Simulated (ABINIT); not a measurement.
# SnSe2 (P-3m1) in ABINIT: notebook

One crystal, SnSe2, is run at these levels: rPW86PBE, BLYP, LDA-Teter, RPBE; tasks: band structure.

All numbers are computed with ABINIT 10.8.3 (patched build); they aren't measurements. Logs are shortened: lines on timing, memory, paths and dates and some standing lists are left out, and cuts for length are marked. The log counts tension as positive stress, the text compression.

**1. Starting point**

The structure is trigonal, space group P-3m1 (No. 164). Conventional cell: a = 3.811 Å, b = 3.811 Å, c = 6.136 Å, α = 90.00°, β = 90.00°, γ = 120.00°. Sn (site symmetry -3m) is surrounded by 6 Se at 2.68 Å. Se (site symmetry 3m) has 3 Sn at 2.68 Å as nearest neighbours.

**2. Band structure, rPW86PBE**

run.abi

```
# Datasets: ground state, then fixed potential
ndtset 2

# Pseudopotentials
pp_dirpath "./"
pseudos "Sn.GGA_PBE-JTH.xml, Se.GGA_PBE-JTH.xml"

# Structure
acell 3*1.0 Angstrom
rprim
     3.8110000000     0.0000000000     0.0000000000
    -1.9055000000     3.3004228138     0.0000000000
     0.0000000000     0.0000000000     6.1360000000
ntypat 2
znucl 50 34
natom 3
typat 1 2 2
xred
     0.0000000000     0.0000000000     0.0000000000
     0.6666666667     0.3333333333     0.7510000000
     0.3333333333     0.6666666667     0.2490000000

# Plane-wave basis
ecut 15.0
pawecutdg 30.0

# Exchange and correlation
ixc -144130

# Bands and occupations
occopt 3
tsmear 0.00183747

# SCF cycle
nstep 100

# Output
iomode 3
prtwf 0
prteig 0
prtebands 0
enunit 2
prtden1 1

# Dataset 1
kptopt1 1
ngkpt1 8 8 5
nshiftk1 1
shiftk1 0.0 0.0 0.0
nband1 17
tolvrs1 1.0e-9

# Dataset 2: bands along G-M-K-G-A-L-H-A
iscf2 -2
getden2 1
nband2 21
nbdbuf2 2
tolwfr2 1.0e-12
kptopt2 -7
ndivsm2 5
prteig2 1
prtvol2 -3
kptbounds2
     0.0000000000     0.0000000000     0.0000000000
     0.5000000000     0.0000000000     0.0000000000
     0.3333333333     0.3333333333     0.0000000000
     0.0000000000     0.0000000000     0.0000000000
     0.0000000000     0.0000000000     0.5000000000
     0.5000000000     0.0000000000     0.5000000000
     0.3333333333     0.3333333333     0.5000000000
     0.0000000000     0.0000000000     0.5000000000
```

Potentials or basis: JTH PAW PBE v2.0.

Command:

```console
$ abinit run.abi > log 2>&1
```

run.abo:

```text
.Version 10.8.3 of ABINIT
 DATASET    1 : space group P-3 m 1 (#164); Bravais hP (primitive hexag.)
================================================================================
 Values of the parameters that define the memory need for DATASET  1.
     intxc =       0    ionmov =       0      iscf =      17    lmnmax =      18
     lnmax =       6     mgfft =      45  mpssoang =       3    mqgrid =    3001
     natom =       3  nloc_mem =       2    nspden =       1   nspinor =       1
    nsppol =       1      nsym =      12    n1xccc =       1    ntypat =       2
    occopt =       3   xclevel =       2
       mpw =        1460          nfft =       32805          nkpt =          40
 PAW method is used; the additional fine FFT grid is defined by:
   mgfftf=        60    nfftf =     77760
================================================================================
================================================================================

 DATASET    2 : space group P-3 m 1 (#164); Bravais hP (primitive hexag.)
================================================================================
 Values of the parameters that define the memory need for DATASET  2.
     intxc =       0    ionmov =       0      iscf =      -2    lmnmax =      18
     lnmax =       6     mgfft =      45  mpssoang =       3    mqgrid =    3001
     natom =       3  nloc_mem =       2    nspden =       1   nspinor =       1
    nsppol =       1      nsym =      12    n1xccc =       1    ntypat =       2
    occopt =       3   xclevel =       2
       mpw =        1466          nfft =       32805          nkpt =          56
 PAW method is used; the additional fine FFT grid is defined by:
   mgfftf=        60    nfftf =     77760
================================================================================
================================================================================

--------------------------------------------------------------------------------
------------- Echo of variables that govern the present computation ------------
--------------------------------------------------------------------------------
 -outvars: echo values of preprocessed input variables --------
            acell      1.8897261259E+00  1.8897261259E+00  1.8897261259E+00 Bohr
              amu      1.18710000E+02  7.89600000E+01
             ecut      1.50000000E+01 Hartree
           enunit           2
           getden1          0
           getden2          1
             iscf1         17
             iscf2         -2
              ixc     -144130
           jdtset        1    2
           kptopt1          1
           kptopt2         -7
         kptrlatt        8    0    0      0    8    0      0    0    5
          kptrlen1     5.76139701E+01
          kptrlen2     3.00000000E+01
            natom           3
            nband1         17
            nband2         21
           nbdbuf1          0
           nbdbuf2          2
           ndtset           2
           ndivsm1          0
           ndivsm2          5
            ngfft          27      27      45
          ngfftdg          36      36      60
             nkpt1         40
             nkpt2         56
            nstep         100
             nsym          12
           ntypat           2
           occopt           3
        pawecutdg      3.00000000E+01 Hartree
         pawxcdev           0
        prtebands           0
           prteig1          0
           prteig2          1
           prtvol1          0
           prtvol2         -3
            prtwf           0
            rprim      3.8110000000E+00  0.0000000000E+00  0.0000000000E+00
                      -1.9055000000E+00  3.3004228138E+00  0.0000000000E+00
                       0.0000000000E+00  0.0000000000E+00  6.1360000000E+00
           shiftk1     0.00000000E+00  0.00000000E+00  0.00000000E+00
           shiftk2     5.00000000E-01  5.00000000E-01  5.00000000E-01
          spgroup         164
           tolvrs1     1.00000000E-09
           tolvrs2     0.00000000E+00
           tolwfr1     0.00000000E+00
           tolwfr2     1.00000000E-12
           tsmear      1.83747000E-03 Hartree
            typat      1  2  2
           useylm           1
           xangst      0.0000000000E+00  0.0000000000E+00  0.0000000000E+00
                       1.9055000000E+00  1.1001409379E+00  4.6081360000E+00
                       3.9252476502E-17  2.2002818759E+00  1.5278640000E+00
            xcart      0.0000000000E+00  0.0000000000E+00  0.0000000000E+00
                       3.6008731329E+00  2.0789650726E+00  8.7081149909E+00
                       7.4176430353E-17  4.1579301452E+00  2.8872445176E+00
             xred      0.0000000000E+00  0.0000000000E+00  0.0000000000E+00
                       6.6666666667E-01  3.3333333333E-01  7.5100000000E-01
                       3.3333333333E-01  6.6666666667E-01  2.4900000000E-01
[... 698 lines left out ...]
 -7.1002E-01 -7.1002E-01 -7.0863E-01 -7.0804E-01 -7.0804E-01 -4.3731E-01
 -3.9192E-01 -1.1860E-01 -4.5977E-03  4.2486E-02  4.2486E-02  6.3890E-02
  6.3890E-02  1.6001E-01  1.8048E-01  2.3243E-01  2.3243E-01  3.7375E-01
  3.8532E-01  3.8532E-01  4.0407E-01

--- !ResultsGS
iteration_state: {dtset: 2, }
comment   : Summary of ground state results
lattice_vectors:
- [  7.2017463,   0.0000000,   0.0000000, ]
- [ -3.6008731,   6.2368952,   0.0000000, ]
- [  0.0000000,   0.0000000,  11.5953595, ]
lattice_lengths: [   7.20175,    7.20175,   11.59536, ]
lattice_angles: [ 90.000,  90.000, 120.000, ] # degrees, (23, 13, 12)
lattice_volume:   5.2082339E+02
convergence: {deltae:  0.000E+00, res2:  0.000E+00, residm:  9.997E-13, diffor:  0.000E+00, }
etotal    :  -8.89590737E+01
entropy   :   0.00000000E+00
fermie    :   8.66454465E-02
cartesian_stress_tensor: null
pressure_GPa: null
xred      :
- [  0.0000E+00,   0.0000E+00,   0.0000E+00, Sn]
- [  6.6667E-01,   3.3333E-01,   7.5100E-01, Se]
- [  3.3333E-01,   6.6667E-01,   2.4900E-01, Se]
cartesian_forces: null
force_length_stats: {min: null, max: null, mean: null, }
...

 Integrated electronic density in atomic spheres:
 ------------------------------------------------
 Atom  Sphere_radius  Integrated_density
    1        2.51086         11.94361752
    2        2.21132          3.95866321
    3        2.21132          3.95866321

================================================================================

 ----iterations are completed or convergence reached----

 Mean square residual over all n,k,spin=   58.165E-14; max=  99.966E-14
 reduced coordinates (array xred) for    3 atoms
       0.000000000000      0.000000000000      0.000000000000
       0.666666666667      0.333333333333      0.751000000000
       0.333333333333      0.666666666667      0.249000000000

 cartesian coordinates (angstrom) at end:
    1      0.00000000000000     0.00000000000000     0.00000000000000
    2      1.90550000000000     1.10014093793333     4.60813600000000
    3      0.00000000000000     2.20028187586667     1.52786400000000
 length scales=  1.889726125908  1.889726125908  1.889726125908 bohr
              =  1.000000000000  1.000000000000  1.000000000000 angstroms
 Eigenvalues (hartree) for nkpt=  56  k points:
 kpt#   1, nband= 21, wtk=  1.00000, kpt=  0.0000  0.0000  0.0000 (reduced coord)
  -0.71002   -0.71002   -0.70863   -0.70804   -0.70804   -0.44369   -0.37953   -0.15212
   0.04581    0.04581    0.05815    0.05815    0.07128    0.10808    0.18178    0.24270
   0.24270    0.37585    0.40735    0.40735    0.42534
 kpt#   2, nband= 21, wtk=  1.00000, kpt=  0.0556  0.0000  0.0000 (reduced coord)
  -0.71007   -0.70997   -0.70860   -0.70807   -0.70804   -0.44255   -0.37877   -0.15188
   0.02928    0.03957    0.05224    0.06190    0.07210    0.12061    0.18991    0.23817
   0.24512    0.38082    0.39130    0.40899    0.42420
 kpt#   3, nband= 21, wtk=  1.00000, kpt=  0.1111  0.0000  0.0000 (reduced coord)
  -0.71023   -0.70984   -0.70850   -0.70816   -0.70802   -0.43918   -0.37658   -0.15144
   0.00096    0.02837    0.03538    0.06612    0.07202    0.14208    0.20469    0.23366
   0.25163    0.36568    0.38836    0.41262    0.41655
 kpt#   4, nband= 21, wtk=  1.00000, kpt=  0.1667  0.0000  0.0000 (reduced coord)
  -0.71049   -0.70966   -0.70841   -0.70821   -0.70799   -0.43367   -0.37324   -0.15174
  -0.02704    0.01495    0.01626    0.06799    0.07035    0.15475    0.20792    0.24978
   0.26011    0.34347    0.37940    0.41688    0.42408
 kpt#   5, nband= 21, wtk=  1.00000, kpt=  0.2222  0.0000  0.0000 (reduced coord)
[... 192 lines left out ...]
  -0.71041   -0.70973   -0.70838   -0.70826   -0.70799   -0.42850   -0.38539   -0.12956
  -0.00962    0.00573    0.01337    0.04169    0.05650    0.15858    0.21759    0.26128
   0.26571    0.32920    0.37836    0.40834    0.41788
 kpt#  54, nband= 21, wtk=  1.00000, kpt=  0.0606  0.0606  0.5000 (reduced coord)
  -0.71020   -0.70987   -0.70852   -0.70815   -0.70803   -0.43335   -0.38891   -0.12319
  -0.00350    0.02173    0.02613    0.04867    0.06155    0.16146    0.20409    0.24503
   0.24720    0.34632    0.37878    0.39602    0.42567
 kpt#  55, nband= 21, wtk=  1.00000, kpt=  0.0303  0.0303  0.5000 (reduced coord)
  -0.71007   -0.70998   -0.70860   -0.70807   -0.70804   -0.43631   -0.39115   -0.11969
  -0.00408    0.03604    0.03891    0.05784    0.06378    0.16122    0.18837    0.23513
   0.23582    0.36788    0.37581    0.38797    0.41898
 kpt#  56, nband= 21, wtk=  1.00000, kpt=  0.0000  0.0000  0.5000 (reduced coord)
  -0.71002   -0.71002   -0.70863   -0.70804   -0.70804   -0.43731   -0.39192   -0.11860
  -0.00460    0.04249    0.04249    0.06389    0.06389    0.16001    0.18048    0.23243
   0.23243    0.37375    0.38532    0.38532    0.40407
 Eigenvalues (   eV  ) for nkpt=  56  k points:
 kpt#   1, nband= 21, wtk=  1.00000, kpt=  0.0000  0.0000  0.0000 (reduced coord)
 -19.32057  -19.32057  -19.28290  -19.26673  -19.26673  -12.07330  -10.32753   -4.13950
   1.24658    1.24658    1.58228    1.58228    1.93950    2.94103    4.94648    6.60413
   6.60413   10.22752   11.08446   11.08446   11.57412
 kpt#   2, nband= 21, wtk=  1.00000, kpt=  0.0556  0.0000  0.0000 (reduced coord)
 -19.32197  -19.31927  -19.28198  -19.26758  -19.26664  -12.04248  -10.30686   -4.13295
   0.79672    1.07678    1.42164    1.68446    1.96198    3.28208    5.16784    6.48107
   6.67001   10.36271   10.64777   11.12914   11.54298
 kpt#   3, nband= 21, wtk=  1.00000, kpt=  0.1111  0.0000  0.0000 (reduced coord)
 -19.32633  -19.31576  -19.27938  -19.26990  -19.26631  -11.95082  -10.24732   -4.12096
   0.02612    0.77190    0.96286    1.79924    1.95964    3.86612    5.57003    6.35820
   6.84723    9.95063   10.56786   11.22799   11.33489
 kpt#   4, nband= 21, wtk=  1.00000, kpt=  0.1667  0.0000  0.0000 (reduced coord)
 -19.33347  -19.31077  -19.27687  -19.27140  -19.26536  -11.80088  -10.15647   -4.12898
  -0.73577    0.40687    0.44250    1.85024    1.91427    4.21090    5.65780    6.79686
   7.07808    9.34639   10.32408   11.34393   11.53990
 kpt#   5, nband= 21, wtk=  1.00000, kpt=  0.2222  0.0000  0.0000 (reduced coord)
[... 193 lines left out ...]
  -0.26165    0.15580    0.36386    1.13451    1.53751    4.31509    5.92102    7.10985
   7.23047    8.95801   10.29583   11.11158   11.37104
 kpt#  54, nband= 21, wtk=  1.00000, kpt=  0.0606  0.0606  0.5000 (reduced coord)
 -19.32554  -19.31654  -19.27970  -19.26978  -19.26645  -11.79207  -10.58288   -3.35216
  -0.09527    0.59119    0.71099    1.32428    1.67492    4.39358    5.55352    6.66764
   6.72663    9.42390   10.30704   10.77634   11.58308
 kpt#  55, nband= 21, wtk=  1.00000, kpt=  0.0303  0.0303  0.5000 (reduced coord)
 -19.32187  -19.31948  -19.28209  -19.26763  -19.26677  -11.87274  -10.64384   -3.25703
  -0.11097    0.98071    1.05887    1.57401    1.73560    4.38697    5.12586    6.39826
   6.41711   10.01041   10.22633   10.55708   11.40100
 kpt#  56, nband= 21, wtk=  1.00000, kpt=  0.0000  0.0000  0.5000 (reduced coord)
 -19.32056  -19.32056  -19.28289  -19.26681  -19.26681  -11.89985  -10.66471   -3.22724
  -0.12511    1.15609    1.15609    1.73853    1.73853    4.35401    4.91107    6.32471
   6.32471   10.17035   10.48501   10.48501   10.99538

== END DATASET(S) ==============================================================
================================================================================

 -outvars: echo values of variables after computation  --------
            acell      1.8897261259E+00  1.8897261259E+00  1.8897261259E+00 Bohr
           etotal1    -8.8959073672E+01
            fcart1    -9.9703419097E-29 -1.7269138757E-28 -0.0000000000E+00
                       1.9940683819E-28  1.7269138757E-28 -2.2598545246E-02
                      -9.9703419097E-29  0.0000000000E+00  2.2598545246E-02
            rprim      3.8110000000E+00  0.0000000000E+00  0.0000000000E+00
                      -1.9055000000E+00  3.3004228138E+00  0.0000000000E+00
                       0.0000000000E+00  0.0000000000E+00  6.1360000000E+00
           strten1    -2.9967466815E-04 -2.9967466804E-04 -3.1246932631E-04
                       0.0000000000E+00  0.0000000000E+00  0.0000000000E+00
           xangst      0.0000000000E+00  0.0000000000E+00  0.0000000000E+00
                       1.9055000000E+00  1.1001409379E+00  4.6081360000E+00
                       3.9252476502E-17  2.2002818759E+00  1.5278640000E+00
             xred      0.0000000000E+00  0.0000000000E+00  0.0000000000E+00
                       6.6666666667E-01  3.3333333333E-01  7.5100000000E-01
                       3.3333333333E-01  6.6666666667E-01  2.4900000000E-01
 Calculation completed.
```

Wall time 70 s (1 thread of Arm Neoverse V2, shared host); peak memory 0.13 GiB.

What came out:

```
Free energy                                           : -2420.6997 eV
Largest force                                         : 1.162 eV/Å
Band gap on the k mesh                                : 0.77 eV, indirect (least direct gap 1.00 eV)
Valence electrons inside the program's atomic spheres : Sn 11.94; Se 3.96
```

Forces on the atoms (eV/Å):
```
Sn   0.000  0.000  0.000
Se   0.000  0.000 -1.162
Se   0.000  0.000  1.162
```

Levels at the corners of the path, in eV from the valence-band top:
```tsv
point	band 9	band 10	band 11	band 12	band 13	band 14	band 15	band 16	band 17	band 18
Γ	-0.74	-0.74	-0.41	-0.41	-0.05	0.95	2.96	4.62	4.62	8.24
M	-4.47	-2.93	-2.70	-1.24	-0.32	1.12	3.77	5.44	5.50	7.24
K	-3.69	-3.69	-3.36	-1.56	-1.56	1.32	6.63	6.63	7.17	7.41
Γ	-0.74	-0.74	-0.41	-0.41	-0.05	0.95	2.96	4.62	4.62	8.24
A	-2.11	-0.83	-0.83	-0.25	-0.25	2.37	2.92	4.34	4.34	8.18
L	-4.92	-2.53	-2.00	-0.88	-0.72	0.80	4.24	4.80	5.98	6.32
H	-4.20	-4.20	-3.74	-0.39	-0.39	2.46	4.70	4.70	6.17	8.18
A	-2.11	-0.83	-0.83	-0.25	-0.25	2.37	2.92	4.34	4.34	8.18
```

Caveat: the cutoff is too short for stress, so the log's stress isn't used; the PAW data sets were made with another functional, which shifts forces and pressure a little; spin-orbit coupling is left out, which moves the levels of the heavy elements; an odd mesh through Γ misses points on the zone boundary, where band edges often lie.

**3. Band structure, BLYP**

Changes to run.abi since step 2:

```diff
@@ -27,3 +27,3 @@
 # Exchange and correlation
-ixc -144130
+ixc -106131
 
@@ -41,3 +41,2 @@
 prtebands 0
-enunit 2
 prtden1 1
@@ -59,5 +58,4 @@
 kptopt2 -7
-ndivsm2 5
+ndivsm2 8
 prteig2 1
-prtvol2 -3
 kptbounds2
```

Potentials or basis: JTH PAW PBE v2.0.

Command:

```console
$ abinit run.abi > log 2>&1
```

It took 85 s on 1 thread of Arm Neoverse V2, shared host; peak memory 0.14 GiB.

The run converged. Its results:

```
Free energy                                           : -2415.5003 eV
Largest force                                         : 1.063 eV/Å
Band gap on the k mesh                                : 0.79 eV, indirect (least direct gap 1.03 eV)
Valence electrons inside the program's atomic spheres : Sn 11.95; Se 3.98
```

Forces on the atoms (eV/Å):
```
Sn   0.000  0.000  0.000
Se   0.000  0.000 -1.063
Se   0.000  0.000  1.063
```

Levels at the corners of the path, in eV from the valence-band top:
| point | band 9 | band 10 | band 11 | band 12 | band 13 | band 14 | band 15 | band 16 | band 17 | band 18 |
| --- | --- | --- | --- | --- | --- | --- | --- | --- | --- | --- |
| Γ | -0.74 | -0.74 | -0.40 | -0.40 | -0.05 | 0.98 | 3.04 | 4.63 | 4.63 | 8.37 |
| M | -4.42 | -2.89 | -2.67 | -1.21 | -0.32 | 1.13 | 3.85 | 5.46 | 5.65 | 7.25 |
| K | -3.64 | -3.64 | -3.33 | -1.53 | -1.53 | 1.35 | 6.64 | 6.64 | 7.16 | 7.56 |
| Γ | -0.74 | -0.74 | -0.40 | -0.40 | -0.05 | 0.98 | 3.04 | 4.63 | 4.63 | 8.37 |
| A | -2.07 | -0.83 | -0.83 | -0.25 | -0.25 | 2.35 | 3.00 | 4.36 | 4.36 | 8.31 |
| L | -4.86 | -2.50 | -1.98 | -0.85 | -0.71 | 0.81 | 4.33 | 4.88 | 6.10 | 6.32 |
| H | -4.15 | -4.15 | -3.69 | -0.39 | -0.39 | 2.42 | 4.78 | 4.78 | 6.23 | 8.36 |
| A | -2.07 | -0.83 | -0.83 | -0.25 | -0.25 | 2.35 | 3.00 | 4.36 | 4.36 | 8.31 |

Caveat: the cutoff is too short for stress, so the log's stress isn't used; the PAW data sets were made with another functional, which shifts forces and pressure a little; spin-orbit coupling is left out, which moves the levels of the heavy elements; an odd mesh through Γ misses points on the zone boundary, where band edges often lie; this functional lacks dispersion, which binds the layers, so the pressure and a relaxed spacing across them are unreliable.

(Part 1 of 2 ends here.)
